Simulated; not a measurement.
# MgZnO2: further runs on a relaxed guess, part 3 of 3

The task, for MgZnO2: see whether it has a gap, which orbitals make up the states near it and how charge is shared, tighten the relaxation, compute its phonons and get the carriers' masses.

DFT PBE, scalar-relativistic, plane waves, PAW. Earlier steps stand in the parts before.

### 6 Phonons at the zone centre

File input.yaml:

```yaml
crystal:
  lattice:
    - [1.5207803012, 0.8780229163, 4.9352985662]
    - [-1.5207803012, 0.8780229163, 4.9352985662]
    - [0.0, -1.7560458325, 4.9352985662]
  atoms:
    - { symbol: Mg, position: [0.0, 0.0, 0.0] }
    - { symbol: Zn, position: [0.5, 0.5, 0.5] }
    - { symbol: O, position: [0.2525698438, 0.2525698438, 0.2525698438] }
    - { symbol: O, position: [0.7474301562, 0.7474301562, 0.7474301562] }
basis:
  ecutwfc: 420
kpoints:
  mp_grid: { grid: [12, 12, 12] }
hamiltonian:
  xc: pbe
scf:
  occupations: { method: fixed }
output:
  eigenvalues: true
phonons:
  method: dfpt
  dielectric: true
  rigid_motions: translations
  eigenvectors: true
```

Started as:

```console
$ dft run input.yaml --threads 1 --pin off --max-ram 2560MiB --backend cpu --events-out ev --progress --plain --runs-dir out
```

Log:

```text
Warning: RAYON_NUM_THREADS=1 ignored (pool sized by the plan → 1); use --threads N
Engine: dft, aarch64-unknown-linux-gnu
Pseudopotentials: kind: paw
Pseudopotential: Mg, paw, valence charge 10, recommended cutoff 420 eV (normal), Mg.paw
Pseudopotential: Zn, paw, valence charge 12, recommended cutoff 420 eV (normal), Zn.paw
Pseudopotential: O, paw, valence charge 6, recommended cutoff 420 eV (normal), O.paw
Functional definition: PBE
  parameter kappa = 0.804
  parameter beta = 0.06672455060314922
  exchange = pbe_x(kappa = kappa, mu = beta*pi^2/3)
  correlation = pbe_c(beta = beta)
Crystal: 4 atoms, lattice volume = 39.540 Å³
Basis set: ecut = 420 eV, 779 PW (Γ), exchange–correlation on 72×72×72 points (8 copies of the dense FFT grid, shifted against one another)
Bands: 21, of which v1, the nominal top of the filled ones, is band 17 counted from 1 (16 counted from 0)
Symmetry: 12 space group operations
k-points: 476 of 1728 (irreducible under 2 space group operations, time reversal used)
Non-local potential: Mg, projectors of the file, l = 0: 3, l = 1: 2, l = 2: 1
Non-local potential: Zn, projectors of the file, l = 0: 2, l = 1: 2, l = 2: 3, l = 3: 1
Non-local potential: O, projectors of the file, l = 0: 2, l = 1: 2, l = 2: 1
PAW form: soft (Blöchl's): semilocal exchange-correlation on the pseudo side does not see the compensation charge
PAW one-centre angular grid: Mg, 110 points (default); XC on 64 Gauss nodes
PAW one-centre angular grid: Zn, 590 points (default); XC on 64 Gauss nodes
PAW one-centre angular grid: O, 110 points (default); XC on 64 Gauss nodes
Initial density: superposition of atomic densities (neutral atoms: chi_scale 0, normalization atom), corrected by the library's trained network
Initial wavefunctions: pseudopotential atomic-orbital guess
Functional: x = pbe(κ = 0.804, μ = 0.2195149727645171), c = pbe(β = 0.06672455060314922)
SCF iter   1: F=—  HF=-6380.693416 eV  |F-HF|=—  |Δ(HF+E_count)|=         —  Δρ=7.49e-4  dr2=1.04e-4  ethr=1.77e-3  ⟨swp⟩=4.8  Hψ=42747  notcnv=0  defer=943
preconditioner: auto → none  [insulator: Δε(μ)=2.420 eV  Ē_g=14.209 eV  n_scr=16 (ndim 8)  ℏωp=30.1 eV  f_vac=0.000  ε∞_Penn≈5.5]
SCF iter   2: F=—  HF=-6380.693426 eV  |F-HF|=—  |Δ(HF+E_count)|=   9.61e-6  Δρ=4.47e-4  dr2=2.89e-5  ethr=3.05e-7  ⟨swp⟩=2.2  Hψ=22919  notcnv=0  defer=952
SCF iter   3: F=—  HF=-6380.693489 eV  |F-HF|=—  |Δ(HF+E_count)|=   6.33e-5  Δρ=1.97e-4  dr2=7.15e-6  ethr=8.51e-8  ⟨swp⟩=2.0  Hψ=15232  notcnv=0  defer=443
SCF iter   4: F=—  HF=-6380.693512 eV  |F-HF|=—  |Δ(HF+E_count)|=   2.30e-5  Δρ=4.98e-5  dr2=4.58e-7  ethr=2.10e-8  ⟨swp⟩=2.0  Hψ=16183  notcnv=0  defer=39
SCF iter   5: F=—  HF=-6380.693513 eV  |F-HF|=—  |Δ(HF+E_count)|=   4.80e-7  Δρ=1.11e-5  dr2=1.40e-8  ethr=1.35e-9  ⟨swp⟩=2.0  Hψ=15232  notcnv=0
SCF iter   6: F=—  HF=-6380.693513 eV  |F-HF|=—  |Δ(HF+E_count)|=   2.08e-8  Δρ=3.58e-6  dr2=2.74e-9  ethr=4.13e-11  ⟨swp⟩=2.0  Hψ=18088  notcnv=0
SCF iter   7: F=—  HF=-6380.693513 eV  |F-HF|=—  |Δ(HF+E_count)|=  4.64e-11  Δρ=1.24e-6  dr2=3.24e-10  ethr=8.05e-12  ⟨swp⟩=2.0  Hψ=15233  notcnv=0
SCF iter   8: F=-6380.693513 eV  HF=-6380.693513 eV  |F-HF|=1.82e-12  |Δ(HF+E_count)|=  2.46e-11  Δρ=3.96e-7  dr2=2.73e-11  ethr=1.00e-12  ⟨swp⟩=7.4  Hψ=57988  notcnv=0
SCF 1 converged in 8 iterations: F = -6380.693513 eV  dr2 = 2.73e-11
NSCF: frozen V_eff on 5 k-points
DFPT response loops at Γ: preconditioner auto → Resta (q_TF=auto, 2.661 Å⁻¹)  ε∞=5.0 (no band partly filled); β = 1.00, the filter's whole step (`scf.mixing.beta` (0.50) is not read by the response loops at its default; to damp them type it under 1.00, their step now; it binds the ground state too); Broyden in place of MSR1
```

Wall time 7.5 min (1 thread of Arm Neoverse V2, shared host).

The run hit its time limit, so its numbers aren't used.

### 7 Seeking the band edges over the whole zone

File input.yaml:

```yaml
crystal:
  lattice:
    - [1.5208355626, 0.8780548215, 4.935007874]
    - [-1.5208355626, 0.8780548215, 4.935007874]
    - [0.0, -1.7561096429, 4.935007874]
  atoms:
    - { symbol: Mg, position: [0.0, 0.0, 0.0] }
    - { symbol: Zn, position: [0.5, 0.5, 0.5] }
    - { symbol: O, position: [0.2525685124, 0.2525685124, 0.2525685124] }
    - { symbol: O, position: [0.7474314876, 0.7474314876, 0.7474314876] }
basis:
  ecutwfc: 420
kpoints:
  mp_grid: { grid: [12, 12, 12] }
  band_path: { path: [VBM, CBM], npoints: 2 }
hamiltonian:
  xc: pbe
scf:
  occupations: { method: gaussian, width: 0.02 }
output:
  forces: false
  stress: false
  eigenvalues: true
checkpoint:
  read: start.run
  write: ck
  compress: false
  write_wavefunctions: false
  write_every: 100000
```

Started as:

```console
$ dft run input.yaml --threads 1 --pin off --max-ram 2560MiB --backend cpu --events-out ev --progress --plain --runs-dir out
```

Log (excerpt; [...] marks lines left out):

```text
[...]
SCF converged after 6 iterations
Free energy (F): -6380.693524 eV
[...]
E sigma→0 (E₀):  -6380.693524 eV
Fermi energy:    9.843392 eV
[...]
--- Band table (eV; the first three rows and the last of 189) ---
  k-point 0: bands = ["-64.2465", "-31.0161", "-30.9798", "-30.9798", "-9.0582", "-7.7863", "2.5902", "3.8235", "3.8235", "4.4169", "4.4169", "5.0109", "7.9935", "7.9935", "8.0158", "8.3164", "8.3164", "11.0549", "15.1081", "19.6452", "22.6647"]
[...]
```

It took 9.6 s on 1 thread of Arm Neoverse V2, shared host; peak memory 0.39 GiB.

start.run is the saved state of the run that this one goes on from.

### 8 Levels beside the edges

input.yaml: that of step 7 with these lines changed.

```diff
@@ -14,3 +14,2 @@
   mp_grid: { grid: [12, 12, 12] }
-  band_path: { path: [VBM, CBM], npoints: 2 }
 hamiltonian:
@@ -23,2 +22,35 @@
   eigenvalues: true
+  eigenstates:
+    kpoints:
+      - [0.5, 0.5, 0.5]
+      - [0.50484097, 0.49515903, 0.5]
+      - [0.49515903, 0.50484097, 0.5]
+      - [0.502794935, 0.502794935, 0.494410129]
+      - [0.497205065, 0.497205065, 0.505589871]
+      - [0.515708618, 0.515708618, 0.515708618]
+      - [0.484291382, 0.484291382, 0.484291382]
+      - [0.5053994, 0.498553235, 0.496047365]
+      - [0.4946006, 0.501446765, 0.503952635]
+      - [0.514530753, 0.507684588, 0.51110767]
+      - [0.485469247, 0.492315412, 0.48889233]
+      - [0.513083988, 0.513083988, 0.507155035]
+      - [0.486916012, 0.486916012, 0.492844965]
+      - [0.513477967, 0.507888096, 0.505842062]
+      - [0.486522033, 0.492111904, 0.494157938]
+      - [0.0, 0.0, 0.0]
+      - [0.00484097, -0.00484097, 0.0]
+      - [-0.00484097, 0.00484097, 0.0]
+      - [0.002794935, 0.002794935, -0.005589871]
+      - [-0.002794935, -0.002794935, 0.005589871]
+      - [0.015708618, 0.015708618, 0.015708618]
+      - [-0.015708618, -0.015708618, -0.015708618]
+      - [0.0053994, -0.001446765, -0.003952635]
+      - [-0.0053994, 0.001446765, 0.003952635]
+      - [0.014530753, 0.007684588, 0.01110767]
+      - [-0.014530753, -0.007684588, -0.01110767]
+      - [0.013083988, 0.013083988, 0.007155035]
+      - [-0.013083988, -0.013083988, -0.007155035]
+      - [0.013477967, 0.007888096, 0.005842062]
+      - [-0.013477967, -0.007888096, -0.005842062]
+    e_range: [-3.923119, 3.923119]
 checkpoint:
```

Started as:

```console
$ dft run input.yaml --threads 1 --pin off --max-ram 2560MiB --backend cpu --events-out ev --progress --plain --runs-dir out
```

Log (excerpt; [...] marks lines left out):

```text
[...]
NSCF: frozen V_eff on 30 k-points
SCF converged after 6 iterations
Free energy (F): -6380.693524 eV
[...]
E sigma→0 (E₀):  -6380.693524 eV
Fermi energy:    9.843392 eV
[...]
--- Band table (eV; the first three rows and the last of 189) ---
  k-point 0: bands = ["-64.2465", "-31.0161", "-30.9798", "-30.9798", "-9.0582", "-7.7863", "2.5902", "3.8235", "3.8235", "4.4169", "4.4169", "5.0109", "7.9935", "7.9935", "8.0158", "8.3164", "8.3164", "11.0549", "15.1081", "19.6452", "22.6647"]
[...]
```

It took 7.7 s on 1 thread of Arm Neoverse V2, shared host; peak memory 0.39 GiB.

The search puts the valence top at k = (0.500, 0.500, 0.500) and the conduction bottom at (0.000, 0.000, 0.000), 2.42 eV apart.

Effective masses from the curvature, by central differences over 0.02 1/Å, in electron masses along Cartesian directions (n/a: flat, of the wrong sign, or not an extremum):

| carrier | band | x | y | z | [110] | [101] | [011] | [111] |
| --- | --- | --- | --- | --- | --- | --- | --- | --- |
| hole | 17 | 2.57 | 3.29 | 3.07 | 2.90 | 2.37 | 2.38 | 3.17 |
| hole | 16 | 0.43 | 0.44 | 3.07 | 0.43 | 0.72 | 0.77 | 0.57 |
| electron | 18 | 0.26 | 0.26 | 0.25 | 0.26 | 0.26 | 0.26 | 0.26 |

### 9 Summary of results

The summary covers parts 1 to 3.

| quantity | value |
| --- | --- |
| gap | 2.42 eV, indirect on the path |
| Bader charges | Mg +1.72, Zn +1.24, O -1.48 e |
| gap over the zone | 2.42 eV, indirect |
| valence top, conduction bottom (fractional k) | (0.500, 0.500, 0.500), (0.000, 0.000, 0.000) |
| hole masses | 0.43 to 3.29 m0 along the directions sampled |
| electron masses | 0.25 to 0.26 m0 along the directions sampled |

What this shows: The gap is 2.42 eV, with the valence top at T and the conduction bottom at Γ on the path. Of the projected weight, the top eV of the valence band is O 2p (85 %), and the lowest eV of the conduction band Zn 4s (30 %) and O 2s (29 %). By Bader's charges (1.7 e at most) the bonding is largely ionic. ELF agrees: its highest values form a closed shell around O. Electron masses come out at 0.25 and hole masses at 0.43 to 3.29 m0. These cover the sampled directions only.
